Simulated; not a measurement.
## Does relaxation matter for the field gradients of Li₈PbO₆?

Start: a structure deposited in the COD, taken as it stands.

Space group R-3:H (No. 148); a = 5.5430, c = 15.6300 Å, γ = 120.00°.

| site | Wyckoff | site symmetry | x | y | z |
| --- | --- | --- | --- | --- | --- |
| Li1 | 6c | 3. | 0.0000 | 0.0000 | 0.6494 |
| Li3 | 18f | 1 | 0.3503 | 0.3107 | 0.5468 |
| Pb | 3a | -3. | 0.0000 | 0.0000 | 0.0000 |
| O | 18f | 1 | 0.6603 | 0.6797 | 0.5832 |

One atom of each set is listed; the run and its k-mesh use a cell of 15 atoms with edges of 6.11, 6.11, 6.11 Å.

All values are calculated (DFT, PBE, plane waves and PAW, scalar-relativistic, 420 eV cutoff, Γ-centred 5×5×5 k-points, Fermi–Dirac smearing 0.02 eV), not measured.

The largest force at the start is 0.26 eV/Å. Relaxing the ions at fixed cell moves them by 0.034 Å at most (atom 7, Li) and 0.025 Å rms.

```csv
site,moved (Å),first shell before,first shell after,V_zz before (10²¹ V/m²),η before
Li1,0.028,6 O at 2.10–2.50 Å; also 6 Li at 2.44–2.73 Å,6 O at 2.12–2.49 Å; also 6 Li at 2.49–2.73 Å,0.085,0.00
Li3,0.034,4 O at 1.84–2.03 Å,4 O at 1.87–2.00 Å,-0.12,0.76
Pb,0.000,6 O at 2.21 Å,6 O at 2.21 Å,-3.07,0.00
O,0.014,"5 Li at 1.84–2.10 Å, 1 Pb at 2.21 Å","5 Li at 1.87–2.12 Å, 1 Pb at 2.21 Å",6.50,0.12
```

(1) What are V_zz and η after the relaxation?

Answers

(1) 

| site | V_zz after | η after | change of V_zz |
| --- | --- | --- | --- |
| Li1 | 0.067 | 0.00 | -0.02 |
| Li3 | -0.094 | 0.79 | +0.02 |
| Pb | -3.88 | 0.00 | -0.81 |
| O | 6.64 | 0.11 | +0.14 |

The largest change of V_zz is on Pb, from -3.07 to -3.88. In per cent, |V_zz| changes by +26 on Pb, +2 on O (all sites that start above 0.5).

Spin–orbit coupling is left out, which by the program's warning shifts gradients at and beside heavy atoms such as Pb by some per cent, and by up to a factor of two. With these PAW files V_zz is typically within 2 to 3 % of all-electron values, but misses above 10 % occur on Li.

Time and hardware: of two timed runs behind this (inputs of 15 atoms), the shorter took 14 s of wall time and the longer 31 s, on one thread of Intel Xeon Platinum 8488C (Sapphire Rapids). Launch command: `dft run input.yaml --threads 1 --pin off --max-ram 2560MiB --backend cpu --events-out ev --progress --plain --runs-dir out`. The hosts were shared, so the times are rough. The program was a development build.
